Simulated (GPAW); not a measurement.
Runs of GPAW 26.7.0 on SnTe. It takes space group Fm-3m (No. 225, cubic). Conventional cell: a = 6.302 Å, b = 6.302 Å, c = 6.302 Å, α = 90.00°, β = 90.00°, γ = 90.00°. Around Te (site symmetry m-3m) lie 6 Sn at 3.15 Å. Sn (site symmetry m-3m) is surrounded by 6 Te at 3.15 Å. 

```csv
level,pressure (GPa),relaxed volume (Å³/atom)
PBEsol+D3(BJ)+ATM,0.0,(a)
PBEsol,0.0,30.83
PBEsol+D3(BJ),0.0,(b)
PBEsol+D3,0.1,30.24
PBEsol+D4,0.1,29.98
```

Alike in all rows: task relaxation of cell and atoms; potentials or basis PAW data sets generated in the run's folder for this functional, pw; no spin polarisation; cell relaxed; k mesh 7 × 7 × 7; cutoff (eV) 600; smearing fermi-dirac 0.05 eV.

Problem. Estimate the missing entries.

Solution. (a) 29.66; (b) 29.55.

Caveats: the real-space grid changes only in steps as the cell moves.

Runs at the PBE level aren't shown here.

Timing: 5 timed runs behind this (inputs of 2 atoms) took 41 to 69 s of wall time each (median 50 s), on one thread of Arm Neoverse V2. The hosts were shared with other jobs, which can slow a run.
